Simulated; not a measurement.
**La8Cu8Se3S4O8: frames of a relaxation, V_Se, charge +0, atoms relaxed at the host's cell**

All numbers are calculated (PBE, collinear spin, no spin-orbit coupling; PAW set soft_2, 420 eV, k-mesh 2×2×2 shifted by half a step), not measured.

Positions in Å and forces in eV/Å; free energies count from the last frame.

```
31
Lattice="0.000 8.071 0.000 8.071 0.000 0.000 0.000 0.000 -8.723" Properties=species:S:1:pos:R:3:forces:R:3 pbc="T T T" step=1 dE=0.443eV
Cu    4.036    2.018   -4.478   -0.010   -0.014   -0.042
Cu    4.036    6.054   -4.478    0.002    0.002   -0.036
Cu   -0.002    2.026   -4.474    0.017   -0.521    0.141
Cu    0.006    6.075   -4.457   -0.019    0.513    0.151
Cu    1.997   -0.035   -4.461   -0.509    0.089    0.155
Cu    2.018    4.036   -4.478   -0.004   -0.002   -0.043
Cu    6.060   -0.011   -4.484    0.504    0.024    0.177
Cu    6.054    4.036   -4.478    0.005    0.007   -0.039
La    2.018    2.018   -1.206    0.171    0.164    0.023
La    2.018    6.054   -1.206    0.166   -0.163    0.014
La    6.054    2.018   -1.206   -0.172    0.169    0.027
La    6.054    6.054   -1.206   -0.168   -0.166    0.019
La    4.036    4.036   -7.424   -0.006   -0.001    0.098
La    4.036    0.000   -7.424   -0.008    0.000    0.114
La    0.000    4.036   -7.424    0.007    0.003    0.116
La    0.000    0.000   -7.424    0.005    0.002    0.491
O     4.036    2.018   -8.674    0.003   -0.008   -0.117
O     4.036    6.054   -8.674    0.003    0.008   -0.113
O     0.000    2.018   -8.674   -0.003   -0.147   -0.253
O     0.000    6.054   -8.674   -0.002    0.147   -0.249
O     2.018    0.000   -8.674   -0.148    0.002   -0.249
O     2.018    4.036   -8.674   -0.009   -0.003   -0.114
O     6.054    0.000   -8.674    0.148    0.002   -0.252
O     6.054    4.036   -8.674    0.008   -0.004   -0.115
S     2.018    2.018   -5.770    0.028   -0.014    0.095
S     2.018    6.054   -5.770    0.032   -0.070    0.024
S     6.054    2.018   -5.770   -0.028    0.015    0.065
S     6.054    6.054   -5.770   -0.016   -0.053    0.053
Se    0.000    4.036   -2.913   -0.003    0.002   -0.062
Se    4.036    0.000   -2.913    0.004    0.014   -0.080
Se    4.036    4.036   -2.913    0.001    0.002    0.001
```

```
31
Lattice="0.000 8.071 0.000 8.071 0.000 0.000 0.000 0.000 -8.723" Properties=species:S:1:pos:R:3:forces:R:3 pbc="T T T" step=3 dE=0.246eV
Cu    4.037    2.015   -4.479   -0.006   -0.008   -0.063
Cu    4.035    6.058   -4.478    0.001    0.003   -0.060
Cu    0.000    1.951   -4.418    0.015   -0.485    0.117
Cu    0.004    6.145   -4.398   -0.024    0.457    0.120
Cu    1.925   -0.030   -4.404   -0.463    0.092    0.126
Cu    2.014    4.035   -4.479   -0.004   -0.001   -0.063
Cu    6.133   -0.011   -4.424    0.464    0.027    0.145
Cu    6.057    4.034   -4.478    0.004    0.005   -0.062
La    2.032    2.032   -1.227   -0.094   -0.092    0.024
La    2.032    6.040   -1.228   -0.094    0.092    0.023
La    6.038    2.033   -1.226    0.093   -0.093    0.029
La    6.039    6.039   -1.227    0.093    0.094    0.027
La    4.035    4.036   -7.420    0.000    0.001    0.061
La    4.035    0.000   -7.451    0.001   -0.001    0.071
La    0.001    4.036   -7.451    0.000    0.000    0.068
La    0.000    0.001   -7.404   -0.001    0.000   -0.073
O     4.035    2.025   -8.688    0.002   -0.025    0.032
O     4.035    6.046   -8.688    0.001    0.026    0.034
O     0.000    2.002   -8.711    0.000    0.091   -0.053
O     0.000    6.071   -8.710   -0.001   -0.095   -0.054
O     2.001    0.000   -8.710    0.094    0.000   -0.052
O     2.025    4.036   -8.689   -0.025    0.001    0.036
O     6.070    0.000   -8.710   -0.093   -0.001   -0.055
O     6.046    4.036   -8.687    0.025   -0.001    0.032
S     2.003    2.001   -5.742    0.094    0.063   -0.031
S     2.000    6.071   -5.739    0.109   -0.140   -0.097
S     6.071    2.000   -5.740   -0.101    0.092   -0.062
S     6.070    6.069   -5.739   -0.092   -0.121   -0.072
Se    0.000    4.033   -2.925   -0.002    0.010   -0.051
Se    4.035    0.002   -2.926    0.004    0.004   -0.062
Se    4.036    4.036   -2.919    0.000    0.004   -0.034
```

```
31
Lattice="0.000 8.071 0.000 8.071 0.000 0.000 0.000 0.000 -8.723" Properties=species:S:1:pos:R:3:forces:R:3 pbc="T T T" step=7 dE=0.000eV
Cu    4.036    2.037   -4.519    0.000   -0.001    0.003
Cu    4.035    6.034   -4.518    0.000    0.002    0.003
Cu    0.001    1.761   -4.322   -0.001   -0.009   -0.008
Cu   -0.001    6.308   -4.321    0.000    0.007   -0.008
Cu    1.756   -0.002   -4.321   -0.008    0.002   -0.009
Cu    2.036    4.035   -4.519   -0.001    0.000    0.002
Cu    6.315   -0.001   -4.322    0.008    0.001   -0.007
Cu    6.034    4.035   -4.519    0.001    0.000    0.003
La    2.032    2.032   -1.229   -0.004   -0.003   -0.003
La    2.032    6.039   -1.229   -0.003    0.003   -0.003
La    6.038    2.032   -1.229    0.004   -0.004   -0.004
La    6.038    6.039   -1.229    0.004    0.003   -0.003
La    4.035    4.035   -7.419    0.001    0.000    0.010
La    4.035    0.000   -7.436    0.000    0.000    0.000
La    0.000    4.035   -7.436   -0.001    0.001    0.000
La    0.000    0.000   -7.433    0.000   -0.001    0.001
O     4.035    2.020   -8.682    0.000   -0.010    0.008
O     4.035    6.050   -8.682    0.000    0.010    0.009
O     0.000    2.009   -8.726    0.000   -0.005   -0.005
O     0.000    6.062   -8.726    0.000    0.006   -0.005
O     2.009    0.000   -8.726   -0.006    0.000   -0.005
O     2.021    4.035   -8.683   -0.010    0.000    0.008
O     6.062    0.000   -8.726    0.006    0.000   -0.005
O     6.050    4.035   -8.682    0.010    0.000    0.008
S     2.000    2.000   -5.744   -0.006   -0.006    0.005
S     2.000    6.070   -5.745   -0.007    0.006    0.006
S     6.071    2.000   -5.744    0.005   -0.005    0.005
S     6.070    6.071   -5.745    0.007    0.006    0.006
Se    0.000    4.035   -2.989    0.000   -0.001   -0.004
Se    4.035    0.000   -2.991    0.000    0.000   -0.005
Se    4.035    4.035   -2.921    0.001    0.000   -0.001
```

Caveats: a moment set at the start was lost.

Cost: 5 timed runs behind this needed 4.4 s to 5.7 min of wall time each (median 41 s), on 8 threads of Arm Neoverse V1. For example: PBE single point (32 atoms), 4.4 s; PBE cell relaxation (8 atoms), 41 s; PBE phonon run, 97 s; PBE relaxation (31 atoms), 5.7 min. Launch command: `dft run input.yaml --threads 8 --pin off --max-ram 14336MiB --backend cpu --events-out ev --progress --plain --runs-dir out`. The times give a sense of scale, and aren't a controlled comparison. The machines were shared, so the times are rough. The program was a development build.
